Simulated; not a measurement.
Structure: Rb3Sb (P6_3/mmc) from a database of computed structures, at its r2SCAN minimum. Space group P6_3/mmc (No. 194), hexagonal; a = 6.364 Å, c = 11.246 Å in the conventional setting, 49.31 Å³ an atom. Around Rb lie 3 Sb at 3.67 Å; around Rb lie 4 Sb at 3.74–4.13 Å and 1 Rb at 3.76 Å; around Sb lie 11 Rb at 3.67–4.13 Å.

3 runs of the program on this cell differ in the functional (and in the settings that go with it). Levels are in eV from each run's valence top; v1 is the last filled band, c1 the first empty one.

Run A, mean stress +0.3 GPa (compression positive):

| point | v4 | v3 | v2 | v1 | c1 | c2 |
| --- | --- | --- | --- | --- | --- | --- |
| Γ | -0.31 | -0.16 | -0.16 | -0.12 | 0.12 | 2.09 |
| M | -0.52 | -0.20 | -0.11 | 0.00 | 1.53 | 1.61 |
| K | -0.43 | -0.43 | -0.32 | -0.32 | 1.54 | 1.81 |
| A | -0.24 | -0.24 | -0.24 | -0.24 | 1.22 | 1.22 |

Run B, mean stress +0.1 GPa (compression positive):

| point | v4 | v3 | v2 | v1 | c1 | c2 |
| --- | --- | --- | --- | --- | --- | --- |
| Γ | -0.31 | -0.15 | -0.15 | -0.11 | 0.61 | 2.71 |
| M | -0.52 | -0.20 | -0.11 | 0.00 | 2.06 | 2.11 |
| K | -0.43 | -0.43 | -0.32 | -0.32 | 2.07 | 2.31 |
| A | -0.23 | -0.23 | -0.23 | -0.23 | 1.71 | 1.71 |

Run C, mean stress -1.1 GPa (compression positive):

| point | v4 | v3 | v2 | v1 | c1 | c2 |
| --- | --- | --- | --- | --- | --- | --- |
| Γ | -0.32 | -0.16 | -0.16 | -0.12 | -0.02 | 1.90 |
| M | -0.54 | -0.20 | -0.11 | 0.00 | 1.46 | 1.56 |
| K | -0.46 | -0.46 | -0.33 | -0.33 | 1.49 | 1.78 |
| A | -0.24 | -0.24 | -0.24 | -0.24 | 1.12 | 1.12 |

**Question.** Match the runs to LDA, PBE, HSE06.

**Answer.** A is PBE, B is HSE06, C is LDA. In order of the gap: LDA none (overlap 0.02), PBE 0.12, HSE06 0.61 eV.

No spin polarisation and no zero-point or thermal motion.

Spin-orbit coupling is left out, which matters wherever the heavy atoms make up the band edges.

The stress of a hybrid is loosely converged in these runs.

Gaps or overlaps of about a tenth of an eV are at the limit of these meshes: between the points read a gap can be smaller or closed.

The meshes of the hybrids are coarse, so their gaps aren't converged to the digits shown.

Wall-clock times with 8 atoms in the input: LDA single point, 15 s on 2 threads; PBE band structure, 35 s on 2 threads; PBE relaxation, 41 s on 2 threads; r2SCAN relaxation, 97 s on 2 threads; HSE06 single point, 3.2 min on one NVIDIA H100 GPU, with 2 threads. They ran on 2 threads of AMD EPYC 7R13 (Zen 3), plus one NVIDIA H100 GPU for one of the runs. This isn't a like-for-like benchmark. The hosts were shared with other jobs. The program was a development build.
